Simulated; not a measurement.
## Calculated Ge-73 NMR of the central transition for GeH4

Cell: a computed structure from the Materials Project (it need not be an observed phase).

Space group P2_12_12_1 (No. 19); a = 4.8442, b = 7.9089, c = 8.7328 Å.

```
site  Wyckoff  site symmetry       x       y       z
  Ge       4a              1  0.1486  0.5084  0.8561
  H5       4a              1  0.3695  0.3748  0.8233
  H9       4a              1  0.2915  0.6731  0.9028
 H13       4a              1  0.9773  0.5380  0.7109
 H17       4a              1  0.9582  0.4514  0.9864
```

One atom of each set is listed.

All values are calculated (DFT, PBE, plane waves and PAW, scalar-relativistic, 420 eV cutoff, Γ-centred 6×4×3 k-points, Fermi–Dirac smearing 0.02 eV), not measured.

Ge-73 has I = 9/2 and Q = -196.0 mb (Pyykkö 2018); at 18.8 T its Larmor frequency is ν₀ = 28.0 MHz. Only the quadrupole interaction is simulated: positions count from each site's isotropic chemical shift, and J coupling is left out, as are shift anisotropy and dipolar coupling, which fast spinning averages.

Q: Simulate the second-order pattern (fast magic-angle spinning, Gaussian broadening 0.01 kHz) of site Ge (4 H at 1.53 Å).

A: The calculation gives C_Q = -1.97 MHz and η = 0.63, so ν_Q = 0.082 MHz and the centre of gravity lies at -7.82 ppm (-0.219 kHz).

```csv
offset (kHz),height
-0.5393,0
-0.5150,4
-0.4908,8
-0.4665,8
-0.4422,12
-0.4180,23
-0.3937,25
-0.3695,27
-0.3452,30
-0.3209,34
-0.2967,44
-0.2724,100
-0.2482,73
-0.2239,69
-0.1996,78
-0.1754,82
-0.1511,59
-0.1268,50
-0.1026,44
-0.0783,40
-0.0541,37
-0.0298,34
-0.0055,11
0.0187,0
```

Hardware: 1 thread of Arm Neoverse V1 (aarch64; 8 cores open to the job, memory cap 2.5 GiB, no GPU), a shared host with a load of 0.6 a core. Wall time 56 s, CPU time 56 s, peak memory 0.64 GiB.
